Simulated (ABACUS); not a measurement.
Crystal: MgZnO2.

```
CELL_PARAMETERS angstrom
1.52181 0.87862 4.94647
-1.52181 0.87862 4.94647
0.00000 -1.75724 4.94647
ATOMIC_POSITIONS crystal
Zn 0.50000 0.50000 0.50000
Mg 0.00000 0.00000 0.00000
O 0.74709 0.74709 0.74709
O 0.25291 0.25291 0.25291
```

The cell comes from a database or a generator and needn't be the stable form of this composition.

| Item | Value |
| --- | --- |
| Program | ABACUS 3.10.1 |
| Task | single point |
| Functional | PBE |
| Potentials or basis | PseudoDojo NC SR 0.4.1 PBE standard |
| Cutoff | 1143 eV |
| Density cutoff | 4572 eV |
| Basis | plane waves |
| k mesh | 10 × 10 × 10 |
| Occupations | fermi-dirac, width 0.05 eV |
| Spin | no spin polarisation |

On this cell: largest force 0.108 eV/Å; band gap on the k mesh 2.44 eV, indirect (least direct gap 2.75 eV).

The same run follows on a disturbed copy (atoms moved at random, drawn with an rms of 0.05 Å):

```
Zn Mg O
1.0
     1.52181    0.87862    4.94647
    -1.52181    0.87862    4.94647
     0.00000   -1.75724    4.94647
Zn Mg O
1 1 2
Cartesian
  -0.0299 0.0142 7.4138
  0.0077 0.0480 0.0730
  0.0031 0.0063 11.1119
  -0.0234 0.0285 3.7550
```

Problem. What does the disturbed cell give?

Solution. The energy moves by +9.6 meV/atom; largest force 0.894 eV/Å; band gap on the k mesh 2.33 eV, indirect (least direct gap 2.56 eV).

Forces in eV/Å, atoms in the order of the input:
```
Zn   0.059  0.026  0.764
Mg  -0.085 -0.164 -0.875
O   -0.032  0.131  0.000
O    0.058  0.007  0.111
```

A k mesh can miss the band edges.

Cost: of two timed runs behind this (PBE single point; inputs of 4 atoms), the shorter took 93 s of wall time and the longer 6.5 min, on 4 MPI ranks of Intel Xeon Platinum 8488C (Sapphire Rapids). Launch command: `OMP_NUM_THREADS=1 mpirun -np 4 abacus > log`. The hosts were shared with other jobs.
